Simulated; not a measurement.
# TlPd3 (I4/mmm): convergence with smearing width

Aim: find how far smearing width must go before the results for TlPd3 settle, at PBEsol. This setting moves, with any that are tied to it; all else stays.

Program: an electronic-structure code. These are calculated values, not measurements. Logs are shortened: lines on timing, memory, paths and dates and some standing lists are left out, and cuts for length are marked.

**1. The structure**

The structure is tetragonal, space group I4/mmm (No. 139). Conventional cell: a = 4.181 Å, b = 4.181 Å, c = 7.592 Å, α = 90.00°, β = 90.00°, γ = 90.00°. Tl (site symmetry 4/mmm) is surrounded by 12 Pd at 2.82 to 2.96 Å. Pd (site symmetry -4m2) has 4 Tl at 2.82 Å and 8 Pd at 2.82 to 2.96 Å as nearest neighbours. Pd (site symmetry 4/mmm) has 8 Pd at 2.82 Å and 4 Tl at 2.96 Å as nearest neighbours.

The cell comes from a database or a generator and needn't be the stable form of this composition.

**2. With smearing width 0.3 eV**

Input file input.yaml:

```yaml
crystal:
  lattice:
    - [-2.0903608308, 2.0903608308, 3.7961551193]
    - [2.0903608308, -2.0903608308, 3.7961551193]
    - [2.0903608308, 2.0903608308, -3.7961551193]
  atoms:
    - { symbol: Tl, position: [0.0, 0.0, 0.0] }
    - { symbol: Pd, position: [0.25, 0.75, 0.5] }
    - { symbol: Pd, position: [0.75, 0.25, 0.5] }
    - { symbol: Pd, position: [0.5, 0.5, 0.0] }
hamiltonian:
  xc: pbesol
  pseudopotentials: { kind: paw, level: accurate }
kpoints:
  mp_grid: { grid: [8, 8, 8] }
scf:
  occupations: { method: cold, width: 0.3 }
output:
  forces: true
  stress: true
  eigenvalues: true
```

Potentials or basis: built-in PAW earlier set.

Launch:

```
> dft run input.yaml --threads 2 --pin off --max-ram 5632MiB --backend cpu --events-out ev --progress --plain --runs-dir out
```

It took 19 s on 2 threads of Arm Neoverse N1, shared host; peak memory 0.59 GiB.

Results:

| Quantity | Value |
| --- | --- |
| Free energy | -35126.5785 eV |
| Pressure | -4.7 GPa |
| Band gap on the k mesh | none (metal or under the smearing width) |

**3. With smearing width 0.2 eV**

input.yaml, as its differences from that of step 2:

```diff
@@ -16,3 +16,3 @@
 scf:
-  occupations: { method: cold, width: 0.3 }
+  occupations: { method: cold, width: 0.2 }
 output:
```

Potentials or basis: built-in PAW earlier set.

Launch:

```
> dft run input.yaml --threads 2 --pin off --max-ram 5632MiB --backend cpu --events-out ev --progress --plain --runs-dir out
```

Run time: 19 s. Hardware: 2 threads of Arm Neoverse N1, shared host; peak memory 0.59 GiB.

What came out:

```
Free energy            : -35126.6065 eV
Pressure               : -4.7 GPa
Band gap on the k mesh : none (metal or under the smearing width)
```

**4. With smearing width 0.15 eV**

input.yaml, as its differences from that of step 3:

```diff
@@ -16,3 +16,3 @@
 scf:
-  occupations: { method: cold, width: 0.2 }
+  occupations: { method: cold, width: 0.15 }
 output:
```

Launch:

```
> dft run input.yaml --threads 2 --pin off --max-ram 5632MiB --backend cpu --events-out ev --progress --plain --runs-dir out
```

Wall time 19 s (2 threads of Arm Neoverse N1, shared host); peak memory 0.59 GiB.

What came out:

```
Free energy            : -35126.6144 eV
Pressure               : -4.6 GPa
Band gap on the k mesh : none (metal or under the smearing width)
```

**5. With smearing width 0.1 eV**

input.yaml, as its differences from that of step 4:

```diff
@@ -16,3 +16,3 @@
 scf:
-  occupations: { method: cold, width: 0.15 }
+  occupations: { method: cold, width: 0.1 }
 output:
```

Launch:

```
> dft run input.yaml --threads 2 --pin off --max-ram 5632MiB --backend cpu --events-out ev --progress --plain --runs-dir out
```

Wall time 19 s (2 threads of Arm Neoverse N1, shared host); peak memory 0.59 GiB.

Results:

- Free energy: -35126.6180 eV
- Pressure: -4.6 GPa
- Band gap on the k mesh: none (metal or under the smearing width)

**6. With smearing width 0.05 eV**

input.yaml, as its differences from that of step 5:

```diff
@@ -16,3 +16,3 @@
 scf:
-  occupations: { method: cold, width: 0.1 }
+  occupations: { method: cold, width: 0.05 }
 output:
```

Potentials or basis: built-in PAW earlier set.

Launch:

```
> dft run input.yaml --threads 2 --pin off --max-ram 5632MiB --backend cpu --events-out ev --progress --plain --runs-dir out
```

Run time: 19 s. Hardware: 2 threads of Arm Neoverse N1, shared host; peak memory 0.59 GiB.

The run converged. Its results:

- Free energy: -35126.6198 eV
- Pressure: -4.6 GPa
- Band gap on the k mesh: none (metal or under the smearing width)

**7. With smearing width 0.025 eV**

input.yaml, as its differences from that of step 6:

```diff
@@ -16,3 +16,3 @@
 scf:
-  occupations: { method: cold, width: 0.05 }
+  occupations: { method: cold, width: 0.025 }
 output:
```

Launch:

```
> dft run input.yaml --threads 2 --pin off --max-ram 5632MiB --backend cpu --events-out ev --progress --plain --runs-dir out
```

Wall time 19 s (2 threads of Arm Neoverse N1, shared host); peak memory 0.59 GiB.

Results (log left out):

```
Free energy            : -35126.6198 eV
Pressure               : -4.6 GPa
Band gap on the k mesh : none (metal or under the smearing width)
```

**8. With smearing width 0.01 eV**

input.yaml, as its differences from that of step 7:

```diff
@@ -16,3 +16,3 @@
 scf:
-  occupations: { method: cold, width: 0.025 }
+  occupations: { method: cold, width: 0.01 }
 output:
```

Launch:

```
> dft run input.yaml --threads 2 --pin off --max-ram 5632MiB --backend cpu --events-out ev --progress --plain --runs-dir out
```

Run time: 18 s. Hardware: 2 threads of Arm Neoverse N1, shared host; peak memory 0.59 GiB.

It converged, with:

| Property | Result |
| --- | --- |
| Free energy | -35126.6197 eV |
| Pressure | -4.6 GPa |
| Band gap on the k mesh | none (metal or under the smearing width) |

**9. With smearing width 0.005 eV**

input.yaml, as its differences from that of step 8:

```diff
@@ -16,3 +16,3 @@
 scf:
-  occupations: { method: cold, width: 0.01 }
+  occupations: { method: cold, width: 0.005 }
 output:
```

Potentials or basis: built-in PAW earlier set.

Launch:

```
> dft run input.yaml --threads 2 --pin off --max-ram 5632MiB --backend cpu --events-out ev --progress --plain --runs-dir out
```

The program printed:

```text
Warning: RAYON_NUM_THREADS=2 ignored (pool sized by the plan → 2); use --threads N
Engine: dft, aarch64-unknown-linux-gnu
Pseudopotentials: kind: paw, level: accurate
Pseudopotential: Tl, paw, valence charge 21, recommended cutoff 550 eV (high), Tl.paw
Pseudopotential: Pd, paw, valence charge 18, recommended cutoff 720 eV (high), Pd.paw
Functional definition: PBEsol
  exchange = pbesol_x
  correlation = pbesol_c
Crystal: 4 atoms, lattice volume = 66.351 Å³
Basis set: ecut = 720 eV, 2921 PW (Γ), exchange–correlation on 90×90×90 points (8 copies of the dense FFT grid, shifted against one another)
Bands: 45, of which v1, the nominal top of the filled ones, is band 38 counted from 1 (37 counted from 0)
Symmetry: 16 space group operations
Space group: I4/mmm (ITA 139), of the structure as read, at distance tolerance 4.0e-5 Å
k-points: 59 of 512
Non-local potential: Tl, projectors of the file, l = 0: 3, l = 1: 3, l = 2: 3, l = 3: 2
Non-local potential: Pd, projectors of the file, l = 0: 3, l = 1: 3, l = 2: 2, l = 3: 2
PAW form: soft (Blöchl's): semilocal exchange-correlation on the pseudo side does not see the compensation charge
PAW frozen core: Tl, regenerated for the run's functional, and the local potential with it (the file was generated under x = pbe(κ = 0.804, μ = 0.2195149727645171), c = pbe(β = 0.06672455060314922))
PAW frozen core: Pd, regenerated for the run's functional, and the local potential with it (the file was generated under x = pbe(κ = 0.804, μ = 0.2195149727645171), c = pbe(β = 0.06672455060314922))
PAW one-centre angular grid: Tl, 590 points (default); XC on 64 Gauss nodes
PAW one-centre angular grid: Pd, 590 points (default); XC on 96 Gauss nodes
Initial density: superposition of atomic densities (chi_scale 0.1, normalization cell, long waves kept (reshape's long-wave potential 0.00 eV rms))
Initial wavefunctions: pseudopotential atomic-orbital guess
Functional: x = pbesol(κ = 0.804, μ = 0.12345679012345678), c = pbesol(β = 0.046)
SCF iter   1: F=—  HF=-35135.969397 eV  |F-HF|=—  |Δ(HF+E_count)|=         —  Δρ=2.21e-1  dr2=4.30e1  ethr=3.10e-3  ⟨swp⟩=5.2  Hψ=8722  notcnv=0
preconditioner: auto → Kerker (q_TF=auto, 2.785 Å⁻¹)  [metal: Δε(μ)=0.002 eV  Ē_g=10.842 eV  σ=0.005 eV  W_gap=0.28  n_scr=22 (ndim 8)  ℏωp=29.9 eV  f_vac=0.000  D(μ)=8.96/eV (n_scr^D=128)]
SCF iter   2: F=—  HF=-35128.600275 eV  |F-HF|=—  |Δ(HF+E_count)|=    7.37e0  S|Δr|=    0.00e0  Δρ=9.32e-2  dr2=9.03e0  ethr=3.10e-3  ⟨swp⟩=3.0  Hψ=5452  notcnv=0  defer=143
SCF iter   3: F=—  HF=-35126.736640 eV  |F-HF|=—  |Δ(HF+E_count)|=    1.86e0  S|Δr|=    0.00e0  Δρ=2.58e-2  dr2=4.00e-1  ethr=3.10e-3  ⟨swp⟩=2.6  Hψ=4378  notcnv=0  defer=134
SCF iter   4: F=—  HF=-35126.625938 eV  |F-HF|=—  |Δ(HF+E_count)|=   1.11e-1  S|Δr|=    0.00e0  Δρ=7.28e-3  dr2=3.90e-2  ethr=5.33e-4  ⟨swp⟩=3.0  Hψ=5211  notcnv=0  defer=138
SCF iter   5: F=—  HF=-35126.620359 eV  |F-HF|=—  |Δ(HF+E_count)|=   5.58e-3  S|Δr|=    0.00e0  Δρ=2.32e-3  dr2=4.34e-3  ethr=5.20e-5  ⟨swp⟩=2.1  Hψ=3327  notcnv=0  defer=138
SCF iter   6: F=—  HF=-35126.619496 eV  |F-HF|=—  |Δ(HF+E_count)|=   8.63e-4  S|Δr|=    0.00e0  Δρ=5.85e-4  dr2=3.30e-4  ethr=5.78e-6  ⟨swp⟩=2.9  Hψ=3912  notcnv=0  defer=79
automatic band count: iteration 6 solves 44 bands in place of 45: the levels show a gap, and the empty bands left out lie too high to hold charge; the band table lists the bands solved (type scf.n_extra_bands for more)
SCF iter   7: F=—  HF=-35126.619412 eV  |F-HF|=—  |Δ(HF+E_count)|=   8.43e-5  S|Δr|=    0.00e0  Δρ=2.71e-4  dr2=2.79e-5  ethr=4.40e-7  ⟨swp⟩=2.0  Hψ=4099  notcnv=0  defer=79
SCF iter   8: F=—  HF=-35126.619667 eV  |F-HF|=—  |Δ(HF+E_count)|=   2.56e-4  S|Δr|=    0.00e0  Δρ=1.00e-4  dr2=5.24e-6  ethr=3.72e-8  ⟨swp⟩=2.0  Hψ=3838  notcnv=0  defer=79
SCF iter   9: F=—  HF=-35126.619667 eV  |F-HF|=—  |Δ(HF+E_count)|=   7.41e-7  S|Δr|=    0.00e0  Δρ=2.24e-5  dr2=2.79e-7  ethr=6.99e-9  ⟨swp⟩=2.0  Hψ=3955  notcnv=0  defer=79
SCF iter  10: F=-35126.619667 eV  HF=-35126.619667 eV  |F-HF|=1.84e-8  |Δ(HF+E_count)|=   5.61e-8  S|Δr|=    0.00e0  Δρ=6.06e-6  dr2=2.78e-8  ethr=1.33e-10  ⟨swp⟩=8.3  Hψ=9881  notcnv=0
SCF 1 converged in 10 iterations: F = -35126.619667 eV  dr2 = 2.78e-8
SCF converged after 10 iterations
Stability not checked: this state was not tested for a lower state beside it, because cold or Methfessel-Paxton smearing, or corrected tetrahedra, fill the levels in a way that the test cannot read (fill_not_monotonic; see scf.lower_state_search)
Free energy (F): -35126.619667 eV
Harris-Foulkes:  -35126.619667 eV  (|F-HF|=1.84e-8)
Internal energy: -35126.619645 eV  (E = F + TS)
E sigma→0 (E₀):  -35126.619659 eV
Entropy (-TS):   -0.000021 eV (-0.005 meV/atom)
Fermi energy:    18.115787 eV
--- Per-component energies (eV) ---
  E_band       = -915.791340
  E_kinetic    = 2891.748416
  E_local      = -12763.956916  (includes V_loc(G=0)·N_el)
  E_nonlocal   = 4818.060778
  E_hartree    = 3812.985627
  E_xc         = -1377.154323
  E_vxc        = -1158.303779  (∫ρ·V_xc dr)
  E_paw        = -21016.180634  (= ΣΔE_a)
  E_vpaw       = -2329.314002  (= ΣTr[D̂ρ^β])
  E_aug_tail   = -0.000006  (compensation charges beyond the density's cutoff)
  E_ewald      = -11493.377458
  E_core_change = 1.254869  (= ΣΔE_core)
  E_smearing   = -0.000021  (= −TS)
  E_closure    = 0.000000  (closes the sum)
  Σ components = -35126.619667   (vs F -35126.619667, Δ=0.00e0)
--- Forces (eV/Å), atoms counted from 1 ---
  atom   1  Tl    -0.00000000     0.00000000     0.00000000
  atom   2  Pd     0.00000000     0.00000000     0.00000000
  atom   3  Pd     0.00000000     0.00000000     0.00000000
  atom   4  Pd    -0.00000000     0.00000000     0.00000000
  max |Σ_I F_I| component: 3.25e-30 eV/Å
--- Stress (GPa, compression-positive) ---
       -4.698587       0.000000       0.000000
        0.000000      -4.698587      -0.000000
        0.000000       0.000000      -4.423506
  P = ⅓ Tr σ = -4.6069 GPa (-46.069 kbar)
--- Band table (eV; the first three rows and the last of 59) ---
  k-point 0: bands = ["-108.2646", "-65.6877", "-65.6722", "-65.4976", "-53.3409", "-53.3392", "-53.3392", "-31.5167", "-31.4761", "-31.4761", "-31.4729", "-31.4045", "-31.4045", "-31.2695", "-31.2695", "-31.1914", "6.8577", "6.8892", "6.9044", "6.9051", "6.9051", "8.8591", "14.0223", "14.1556", "14.4280", "14.4586", "14.4586", "15.2338", "15.2338", "15.5655", "16.7588", "16.7802", "17.1451", "17.2958", "17.3900", "17.3900", "17.8697", "20.5856", "21.5484", "23.8047", "23.8047", "25.1094", "25.1094", "25.9643"]
  k-point 1: bands = ["-108.2646", "-65.6865", "-65.6732", "-65.4978", "-53.3409", "-53.3392", "-53.3392", "-31.5145", "-31.4813", "-31.4783", "-31.4614", "-31.4151", "-31.3989", "-31.2743", "-31.2669", "-31.1915", "6.8892", "6.8896", "6.9082", "6.9105", "6.9287", "9.1417", "13.9424", "14.1955", "14.2838", "14.6187", "14.6853", "15.1751", "15.2512", "15.5657", "16.6903", "16.7770", "16.7881", "17.0872", "17.1080", "17.1198", "17.7821", "20.9733", "21.5595", "22.5764", "23.4523", "24.0182", "25.2718", "26.1394"]
  k-point 2: bands = ["-108.2646", "-65.6835", "-65.6756", "-65.4984", "-53.3409", "-53.3393", "-53.3392", "-31.5111", "-31.4983", "-31.4814", "-31.4430", "-31.4260", "-31.3881", "-31.2832", "-31.2611", "-31.1921", "6.8499", "6.9134", "6.9193", "6.9624", "6.9839", "9.8955", "13.2979", "14.5427", "14.6012", "14.9490", "14.9816", "15.0399", "15.4101", "15.6552", "15.9273", "16.2653", "16.6387", "16.8141", "16.8268", "17.0315", "17.6727", "20.4703", "20.6699", "21.2096", "23.4469", "23.4520", "23.6979", "27.1470"]
  k-point 58: bands = ["-108.2646", "-65.6859", "-65.6723", "-65.4994", "-53.3407", "-53.3392", "-53.3392", "-31.4997", "-31.4997", "-31.4921", "-31.4682", "-31.3840", "-31.3840", "-31.2659", "-31.2659", "-31.2223", "6.7478", "6.8632", "6.8632", "6.8860", "6.9521", "10.3981", "12.9402", "14.2229", "14.5401", "14.5401", "14.5751", "14.6207", "16.1844", "16.1844", "16.3719", "16.3870", "17.0817", "17.1662", "17.6646", "17.8488", "17.8488", "17.8644", "18.8511", "18.8511", "23.3774", "25.5082", "28.6028", "29.0555"]
```

Run time: 19 s. Hardware: 2 threads of Arm Neoverse N1, shared host; peak memory 0.59 GiB.

Results:

| Quantity | Value |
| --- | --- |
| Free energy | -35126.6197 eV |
| Pressure | -4.6 GPa |
| Band gap on the k mesh | none (metal or under the smearing width) |

**10. Result**

```csv
smearing width,"energy less the tightest run, at zero smearing (meV/atom)",pressure (GPa),SCF cycles,CPU time (s),peak memory (GiB)
0.3 eV,2.35,-4.74,10,37,0.59
0.2 eV,-0.29,-4.67,10,37,0.59
0.15 eV,0.01,-4.64,10,37,0.59
0.1 eV,0.00,-4.62,10,37,0.59
0.05 eV,-0.05,-4.61,10,37,0.59
0.025 eV,-0.02,-4.61,10,38,0.59
0.01 eV,0.00,-4.61,10,36,0.59
0.005 eV,0.00,-4.61,10,37,0.59
```

Against the tightest run, the energy stays within 1 meV/atom from 0.2 eV on; the pressure stays within 0.1 GPa from 0.2 eV on. Narrower smearing needs a denser k mesh, so at a fixed mesh the narrowest width isn't the most accurate. The tightest run that finished is the yardstick and may itself not be fully converged.

Caveats: the PAW data sets come from PBE, with cores solved anew for the run's functional, which leaves a small shift of forces and pressure.
